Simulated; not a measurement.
**ZrCu: further runs on the relaxed cell**

The task here is to estimate one member of a computed series from the others.

Program: an electronic-structure code. Level of theory: DFT PBE, scalar-relativistic, plane waves, PAW. These are calculated values, not measurements.

1 further run of the same task is left out (set aside as unsound or not needed).

## The structure to begin with

It takes space group P2_1/m (No. 11, monoclinic). Conventional cell: a = 3.244 Å, b = 4.138 Å, c = 5.496 Å, α = 90.00°, β = 107.00°, γ = 90.00°. Zr (site symmetry m) has 7 Cu at 2.77 to 2.92 Å as nearest neighbours. Cu (site symmetry m) has 2 Cu at 2.54 Å and 7 Zr at 2.77 to 2.92 Å as nearest neighbours.

Structure file:

```cif
data_structure
_symmetry_space_group_name_H-M 'P 1'
_symmetry_Int_Tables_number 1
_cell_length_a 3.2440
_cell_length_b 4.1375
_cell_length_c 5.4958
_cell_angle_alpha 90.000
_cell_angle_beta 106.998
_cell_angle_gamma 90.000
_cell_volume 70.54
loop_
_atom_site_label
_atom_site_type_symbol
_atom_site_fract_x
_atom_site_fract_y
_atom_site_fract_z
_atom_site_occupancy
Zr1 Zr 0.34819 0.75000 0.19559 1
Zr2 Zr 0.65181 0.25000 0.80441 1
Cu1 Cu 0.07020 0.75000 0.64064 1
Cu2 Cu 0.92980 0.25000 0.35936 1
```

It goes back to an entry of the Materials Project, which need not be the stable form.

It is the result of an earlier relaxation at this level (volume 17.64 Å³/atom; gap on the mesh: none (metal)).

The first run:

File input.yaml:

```yaml
crystal:
  lattice:
    - [3.2438795795, 0.0, -0.0293100787]
    - [0.0, 4.1375479229, 0.0]
    - [-1.5590491092, 0.0, 5.2700638119]
  atoms:
    - { symbol: Zr, position: [0.348192661, 0.75, 0.195587739] }
    - { symbol: Zr, position: [0.651807339, 0.25, 0.804412261] }
    - { symbol: Cu, position: [0.0702043149, 0.75, 0.6406419293] }
    - { symbol: Cu, position: [0.9297956851, 0.25, 0.3593580707] }
basis:
  ecutwfc: 420
kpoints:
  mp_grid: { grid: [14, 10, 8] }
  band_path:
    path:
      - [0.0, 0.0, 0.0]
      - [0.0, 0.5, 0.0]
      - [0.0, 0.5, 0.5]
      - [0.0, 0.0, 0.5]
      - [0.0, 0.0, 0.0]
      - [-0.5, 0.0, 0.5]
      - [-0.5, 0.5, 0.5]
      - [0.0, 0.5, 0.0]
      - [-0.5, 0.5, 0.0]
      - [-0.5, 0.0, 0.0]
      - [0.0, 0.0, 0.0]
    npoints: 14
hamiltonian:
  xc: pbe
scf:
  occupations: { method: gaussian, width: 0.1 }
output:
  forces: true
  stress: true
  eigenvalues: true
  populations: true
  dos: { projected: true, de: 0.02, nscf_kmesh: { grid: [21, 15, 12] } }
  bader: true
```

Steps of the session up to this table: Static run: bands, density of states and charges; The same geometry with r2SCAN; Level of theory: PBE with spin-orbit coupling; Level of theory: PBEsol.

One of the session's tables, all rows but one given; the rest of the session is left out.

| level | pressure (GPa) |
| --- | --- |
| PBE | 0.0 |
| r2SCAN | ? |
| PBE with spin-orbit coupling | 0.0 |
| PBEsol | -5.1 |

Estimate the missing values for r2SCAN.

**Answer.** pressure (GPa): -1.8. In the column «pressure (GPa)» it lies between PBEsol (-5.1) and PBE (0.0).

All at the geometry relaxed with the first.

Wall times with 4 atoms in the input, where recorded: PBEsol single point, 85 s on one thread; PBE single point, 87 s on one thread; r2SCAN single point, 2.5 min on one thread; PBE cell relaxation, 3 min on 2 threads; PBE single point with spin-orbit coupling, 5.1 min on one thread. They ran on Intel Xeon Platinum 8375C (Ice Lake), where recorded. This isn't a like-for-like benchmark. Some hosts were shared, so the times are rough. The program was a development build.
